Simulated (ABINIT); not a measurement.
Wanted: the native input for an ABINIT 10.8.3 (patched build) run.

```
Task                                            : single point
Functional                                      : PBE
Potentials or basis                             : JTH PAW PBE v2.0
Cutoff                                          : 626 eV
k mesh                                          : 8 × 8 × 8
Occupations                                     : fermi-dirac, width 0.05 eV
Spin                                            : no spin polarisation
Fine-grid cutoff                                : 1224.51 eV
Exchange and correlation inside the PAW spheres : full angular mesh (pawxcdev 0, this build's default; the released program takes 1)
```

The structure of CaF2 (Fluorite) lies in POSCAR:

```
CaF2
1.0
    0.0000000000      2.7310000000      2.7310000000
    2.7310000000      0.0000000000      2.7310000000
    2.7310000000      2.7310000000      0.0000000000
Ca F
1 2
Direct
    0.0000000000      0.0000000000      0.0000000000  Ca
    0.7500000000      0.7500000000      0.7500000000  F
    0.2500000000      0.2500000000      0.2500000000  F
```

These files were run (other wordings do the same):

run.abi

```
# Pseudopotentials
pp_dirpath "./"
pseudos "Ca.GGA_PBE-JTH.xml, F.GGA_PBE-JTH.xml"

# Structure
structure "poscar:POSCAR"
natom 3

# Plane-wave basis
ecut 23.0
pawecutdg 45.0

# k points
kptopt 1
ngkpt 8 8 8
nshiftk 1
shiftk 0.0 0.0 0.0

# Exchange and correlation
ixc 11

# Bands and occupations
nband 16
occopt 3
tsmear 0.00183747

# SCF cycle
nstep 100
tolvrs 1.0e-9

# Output
iomode 3
prtwf 0
prtden 0
prteig 0
prtebands 0
enunit 1
```

Potentials or basis: JTH PAW PBE v2.0.

Command:

```sh
$ abinit run.abi > log 2>&1
```

It gave:

```yaml
Pressure: 2.0 GPa
Band_gap_on_the_k_mesh: 7.29 eV, indirect (least direct gap 7.54 eV)
Valence_electrons_inside_the_program's_atomic_spheres: Ca 7.41; F 5.71
```

It took 23 s on 1 thread of Arm Neoverse V1 (shared host), peak memory 0.12 GiB.
